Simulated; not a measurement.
A run of the program:

The input input.yaml:

```yaml
crystal:
  lattice:
    - [0.0, 2.5511481569, 3.7045443348]
    - [2.5463897099, 0.0, 3.7045443348]
    - [2.5463897099, 2.5511481569, 0.0]
  atoms:
    - { symbol: Ta, position: [0.0, 0.0, 0.0] }
    - { symbol: Ni, position: [0.75, 0.75, 0.75], spin: 1.0 }
    - { symbol: Ni, position: [0.25, 0.25, 0.25], spin: 1.0 }
    - { symbol: Ni, position: [0.5, 0.5, 0.5], spin: 1.0 }
hamiltonian:
  xc: pbesol
  pseudopotentials: { kind: paw }
magnetization:
  spin_polarized: true
kpoints:
  mp_grid: { grid: [8, 8, 8] }
scf:
  occupations: { method: fermi_dirac, width: 0.05 }
output:
  forces: true
  stress: true
elastic:
  mode: clamped_ion
  stencil: two_point
```

Potentials or basis: built-in PAW.

Run with:

```sh
$ dft run input.yaml --threads 2 --pin off --max-ram 5632MiB --backend cpu --events-out ev --progress --plain --runs-dir out
```

Hardware: 2 threads of Intel(R) Xeon(R) 6975P-C (Granite Rapids), with other jobs on the host.

**Question.** Estimate the wall time of this run.

**Answer.** Run time: 76 s on 2 threads of Intel(R) Xeon(R) 6975P-C (Granite Rapids) (shared host), peak memory 0.78 GiB. Counts: scf iterations 137, plane waves 953, k points 95, bands 42.
